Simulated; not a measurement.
Space group I4/mmm (No. 139). a = 3.825 Å, b = 3.825 Å, c = 8.801 Å, α = 90.00°, β = 90.00°, γ = 90.00°
```
atom site symmetry x y z
  Nb    2a     4/mmm  0.0000  0.0000  0.0000
  Ga    2b     4/mmm  0.5000  0.5000  0.0000
  Ga    4d      -4m2  0.0000  0.5000  0.2500
```

Equation of state of this NbGa3 structure (not necessarily the ground state), with shape and atoms relaxed at each volume where symmetry leaves them free. It has no gap at any of these volumes. Computed with DFT PBE, scalar-relativistic, plane waves, PAW.

Cutoff 420 eV; k points 16×16×16 on the computed 4-atom cell (Γ-centred); Gaussian smearing, width 0.10 eV; no spin polarisation.

| V (Å³/atom) | E − E(largest V) (meV/atom) | P (GPa) |
| --- | --- | --- |
| 14.162 | 61.20 | 20.98 |
| 14.645 | 8.30 | 14.33 |
| 15.128 | -26.17 | 8.72 |
| 15.611 | -45.09 | 3.99 |
| 16.094 | -50.90 | 0.01 |
| 16.577 | -45.71 | -3.34 |
| 17.059 | -31.24 | -6.17 |
| 17.703 | 0.00 | -9.24 |

**Question.** Fit a third-order Birch–Murnaghan equation to E(V).

**Answer.** V0 = 16.09 Å³/atom, B0 = 122 GPa, B0' = 4.7.

Cost: 8 runs of about 25 core-minutes in all, on Arm Neoverse V1 (shared hosts).